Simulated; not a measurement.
## Relaxation: KInTe2

Input:

```yaml
crystal:
  lattice:
    - [-4.326733, 4.326733, 3.679585]
    - [4.326733, -4.326733, 3.679585]
    - [4.326733, 4.326733, -3.679585]
  atoms:
    - { symbol: K, position: [0.25, 0.25, 0.0] }
    - { symbol: K, position: [0.75, 0.75, 0.0] }
    - { symbol: In, position: [0.75, 0.25, 0.5] }
    - { symbol: In, position: [0.25, 0.75, 0.5] }
    - { symbol: Te, position: [0.17544, 0.32456, 0.5] }
    - { symbol: Te, position: [0.32456, 0.82456, 0.14912] }
    - { symbol: Te, position: [0.82456, 0.67544, 0.5] }
    - { symbol: Te, position: [0.67544, 0.17544, 0.85088] }
  symmetry: { tolerance: 0.0003 }
kpoints:
  mp_grid: { grid: [5, 5, 5], shift: [0, 0, 0] }
magnetization:
  spin_polarized: false
scf:
  occupations: { method: gaussian, width: 0.0131 }
  lower_state_search: "off"
hamiltonian:
  pseudopotentials: { kind: paw }
  xc: r2scan
basis:
  ecutwfc: 500
  fft_grid_basis: typed
relax:
  max_steps: 40
  cell: { p_target: 0.0 }
output:
  forces: true
  stress: true
  eigenvalues: true
  bader: true
  populations: true
  elf: true
  write_potential: true
  volumetric_format: npy
  dos:
    e_range: [-12, 8]
    de: 0.05
    projected: { site_lists: { In: [In], K: [K], Te: [Te] } }
checkpoint:
  read: saved_state
```

The command:

```bash
dft run input.yaml --threads 2 --pin off --max-ram 2560MiB --backend cpu --events-out ev --progress --plain --runs-dir out
```

Origin of the cell: a database entry, scaled a little.

The saved state is a converged single point of the same cell.

Output (shortened):

```
Pseudopotentials: kind: paw
Pseudopotential: K, paw, valence charge 9, recommended cutoff 500 eV (meta_gga), K.paw
Pseudopotential: In, paw, valence charge 13, recommended cutoff 500 eV (meta_gga), In.paw
Pseudopotential: Te, paw, valence charge 16, recommended cutoff 500 eV (meta_gga), Te.paw
Functional definition: r2SCAN
  exchange = r2scan_x(k0 = k0, k1 = k1, a1 = a1)
  correlation = r2scan_c
Crystal: 8 atoms, lattice volume = 275.536 Å³
Basis set: ecut = 500 eV, 6933 PW (Γ), exchange–correlation on 216×216×216 points (64 copies of the dense FFT grid, shifted against one another)
Bands: 65, of which v1, the nominal top of the filled ones, is band 54 counted from 1 (53 counted from 0)
Symmetry: 16 space group operations
[… 12 lines left out …]
Initial density: read from a saved state, or passed on in memory by an earlier SCF of this step, an earlier step, the calling program or the single point that the run made first
Functional: x = r2scan, c = r2scan; τ floored in thin density (d = 2e-4 eV/Å³)
SCF iter   1: F=-42295.030977 eV  HF=-42295.029848 eV  Δρ=5.09e-4  dr2=4.95e-4  dr2_τ=6.19e-5
SCF iter   2: F=-42295.031120 eV  HF=-42295.030992 eV  Δρ=2.70e-4  dr2=1.51e-4  dr2_τ=2.84e-5
SCF iter   3: F=-42295.031158 eV  HF=-42295.031154 eV  Δρ=5.52e-5  dr2=7.50e-6  dr2_τ=1.49e-6
SCF iter   4: F=-42295.031113 eV  HF=-42295.031112 eV  Δρ=1.85e-5  dr2=9.04e-7  dr2_τ=7.10e-8
SCF iter   5: F=-42295.031113 eV  HF=-42295.031113 eV  Δρ=4.08e-6  dr2=6.35e-8  dr2_τ=2.68e-9
relax step   1: F+E_penalty+E_count = -42295.031113 eV  Δ(F+E_penalty+E_count) = +0.000e0 eV  max|allowed force component| = 5.785e-3 eV/Å  Δτ_max = 0.0000 Å  P = +0.437 GPa  Ω = 275.536 Å³ […]
relax step   2: F+E_penalty+E_count = -42295.037824 eV  Δ(F+E_penalty+E_count) = -6.712e-3 eV  max|allowed force component| = 5.711e-3 eV/Å  Δτ_max = 0.0120 Å  P = +0.083 GPa  Ω = 279.886 Å³ […]
relax step   3: F+E_penalty+E_count = -42295.038508 eV  Δ(F+E_penalty+E_count) = -6.839e-4 eV  max|allowed force component| = 2.521e-3 eV/Å  Δτ_max = 0.0065 Å  P = +0.011 GPa  Ω = 281.508 Å³ […]
relax step   4: F+E_penalty+E_count = -42295.039075 eV  Δ(F+E_penalty+E_count) = -5.667e-4 eV  max|allowed force component| = 2.506e-3 eV/Å  Δτ_max = 0.0000 Å  P = +0.013 GPa  Ω = 281.508 Å³  stress off target by 1.74e-2 GPa […]
SCF 4 converged in 5 iterations: F = -42295.039075 eV  dr2 = 1.01e-11
basis re-selected at this cell: Δ(F+E_penalty+E_count) = -5.667e-4 eV, ΔP = +0.002 GPa vs the last step (what re-selecting the basis moved, of the pressure what is left beyond the Pulay corre […]
SCF converged after 5 iterations
Free energy (F): -42295.039075 eV
Harris-Foulkes:  -42295.039075 eV  (|F-HF|=7.28e-12)
Internal energy: -42295.039075 eV  (E = F + TS)
E sigma→0 (E₀):  -42295.039075 eV
Fermi energy:    6.624096 eV
--- Per-component energies (eV) ---
  E_band       = -1539.341444
  E_kinetic    = 1714.371151
  E_local      = -9786.503420  (includes V_loc(G=0)·N_el)
  E_nonlocal   = -478.694169
  E_hartree    = 5112.987911
  E_xc         = -1129.801351
  E_vxc        = -1031.088422  (∫ρ·V_xc dr)
  E_paw        = -28693.900779  (= ΣΔE_a)
  E_vpaw       = -2247.482899  (= ΣTr[D̂ρ^β])
  E_aug_tail   = -0.000142  (compensation charges beyond the density's cutoff)
  E_vtau       = 64.080779  (kinetic-family band-sum trace: ∫τ·v_τ [+ j·A + Jᵃ·Aᵃ] dr)
  E_ewald      = -9036.176419
  E_core_change = 2.678143  (= ΣΔE_core)
  E_smearing   = -0.000000  (= −TS)
  Σ components = -42295.039075   (vs F -42295.039075, Δ=0.00e0)
--- Forces (eV/Å), atoms counted from 1 ---
  atom   1  K      0.000000     0.000000     0.000000
  atom   2  K      0.000000     0.000000    -0.000000
  atom   3  In    -0.000000     0.000000     0.000000
  atom   4  In     0.000000     0.000000    -0.000000
  atom   5  Te    -0.002506     0.002506    -0.000000
  atom   6  Te    -0.002506    -0.002506    -0.000000
  atom   7  Te     0.002506    -0.002506     0.000000
  atom   8  Te     0.002506     0.002506     0.000000
  max |Σ_I F_I| component: 6.07e-18 eV/Å
--- Stress (GPa, compression-positive) ---
        0.017427      -0.000000      -0.000000
       -0.000000       0.017427       0.000000
       -0.000000       0.000000       0.005438
  P = ⅓ Tr σ = 0.0134 GPa (0.134 kbar)
--- Relaxed structure (3 steps of the walk, 3 accepted, 1 SCFs on fresh bases) ---
  F+E_penalty+E_count = -42295.039075 eV   max|allowed force component| = 2.506e-3 eV/Å   (the final SCF, on the basis selected at the relaxed cell)
  cell:  # Å, volume = 281.5082 Å³
    - [-4.364541, 4.364541, 3.694485]
    - [4.364541, -4.364541, 3.694485]
    - [4.364541, 4.364541, -3.694485]
  atoms:
    - { symbol: K, position: [0.250000, 0.250000, 0.0] }
    - { symbol: K, position: [0.750000, 0.750000, 0.0] }
    - { symbol: In, position: [0.75, 0.250000, 0.500000] }
    - { symbol: In, position: [0.250000, 0.75, 0.500000] }
    - { symbol: Te, position: [0.173926, 0.326074, 0.5] }
    - { symbol: Te, position: [0.326074, 0.826074, 0.152147] }
    - { symbol: Te, position: [0.826074, 0.673926, 0.5] }
    - { symbol: Te, position: [0.673926, 0.173926, 0.847853] }
--- Löwdin populations: 8 sites ---
  site symbol       q [e]
     0      K      8.2894
     1      K      8.2894
     2     In     12.8419
     3     In     12.8419
     4     Te     16.3702
     5     Te     16.3702
     6     Te     16.3702
     7     Te     16.3702
  spilling = 0.002376 (of n_electrons = 108.000000)
--- Bader charges: 8 sites ---
  site symbol  charge [e]  shift [e]
     0      K      0.8107     0.0000
     1      K      0.8107     0.0000
     2     In      0.8346     0.0010
     3     In      0.8346     0.0010
     4     Te     -0.8227     0.0005
     5     Te     -0.8227     0.0005
     6     Te     -0.8227     0.0005
     7     Te     -0.8227     0.0005
  estimated error of the sums over rays = 3.4e-4 e
```

The starting structure.

Space group I4/mcm (No. 140); the run's cell has a = 7.140 Å, b = 7.140 Å, c = 7.140 Å, α = 105.40°, β = 105.40°, γ = 117.96°. Shortest distances: In–Te 2.83 Å.

The relaxed structure.

Space group I4/mcm (No. 140); the run's cell has a = 7.194 Å, b = 7.194 Å, c = 7.194 Å, α = 105.29°, β = 105.29°, γ = 118.19°. Shortest distances: In–Te 2.83 Å.

| Property | Result |
| --- | --- |
| Free energy lowered by | 1.0 meV/atom |
| Volume change | 2.17 % |
| Final pressure | 0.01 GPa |
| Relaxation steps listed | 4 |

Caveats: no spin-orbit coupling, though heavy elements are present; the relaxation held the start's symmetry, so the end may be a saddle point.

It ran for 130 s of wall time on 2 CPU thread(s) of a shared host, from a saved density.
